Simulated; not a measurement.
# GaP: the cost of one run

Method: DFT PBE, scalar-relativistic, plane waves, PAW.

1 further run of the same task is left out (set aside as unsound or not needed).

**1. The structure to begin with**

The structure is trigonal, space group R-3m (No. 166). The conventional cell has a = 3.885 Å, b = 3.885 Å, c = 19.306 Å, α = 90.00°, β = 90.00°, γ = 120.00°. Ga (site symmetry 3m) has 3 P at 2.40 Å and 1 Ga at 2.49 Å as nearest neighbours. P (site symmetry 3m) is surrounded by 1 P at 2.22 Å and 3 Ga at 2.40 Å.

Coordinates:

```
CELL_PARAMETERS angstrom
1.94241 1.12145 6.43532
-1.94241 1.12145 6.43532
0.00000 -2.24290 6.43532
ATOMIC_POSITIONS crystal
Ga 0.43558 0.43558 0.43558
Ga 0.56442 0.56442 0.56442
P 0.05751 0.05751 0.05751
P 0.94249 0.94249 0.94249
```

It goes back to an entry of the Materials Project, which need not be the stable form.

It is the result of an earlier relaxation at this level (volume 21.03 Å³/atom; gap on the mesh: 0.93 eV).

**2. The scan**

The energy is mapped over two homogeneous strains (x along [1 0 0], y along [1 2 0], z along [0 0 1] of the conventional cell).

- strain +e along x and -e along y: 5 values from −7.0 to 7.0 %
- strain +e along z and -e/2 along x and y: 5 values from −15.0 to 15.0 %

Nothing else is relaxed (fractional coordinates fixed). Energies count from the relaxed crystal. Points are written as (first, second).

**3. The run at (3.5 %, −15.0 %)**

Contents of input.yaml:

```yaml
crystal:
  lattice:
    - [2.1560707716, 1.1663066324, 5.4700259323]
    - [-2.1560707716, 1.1663066324, 5.4700259323]
    - [0.0, -2.3326132649, 5.4700259323]
  atoms:
    - { symbol: Ga, position: [0.4355841032, 0.4355841032, 0.4355841032] }
    - { symbol: Ga, position: [0.5644158968, 0.5644158968, 0.5644158968] }
    - { symbol: P, position: [0.0575077006, 0.0575077006, 0.0575077006] }
    - { symbol: P, position: [0.9424922994, 0.9424922994, 0.9424922994] }
basis:
  ecutwfc: 420
kpoints:
  mp_grid: { grid: [9, 9, 9] }
hamiltonian:
  xc: pbe
  pseudopotentials: { kind: paw, paw: { folder: soft_1 } }
scf:
  occupations: { method: gaussian, width: 0.05 }
output:
  forces: true
  stress: true
  eigenvalues: true
```

Started as:

```console
> dft run input.yaml --threads 1 --pin off --max-ram 2048MiB --backend cpu --events-out ev --progress --plain --runs-dir out
```

Q: Estimate wall time and peak memory on 1 thread of Intel Xeon Platinum 8259CL at 2.50GHz (Skylake/Cascade Lake), shared host.

About 22 s, with a peak of 0.58 GiB.
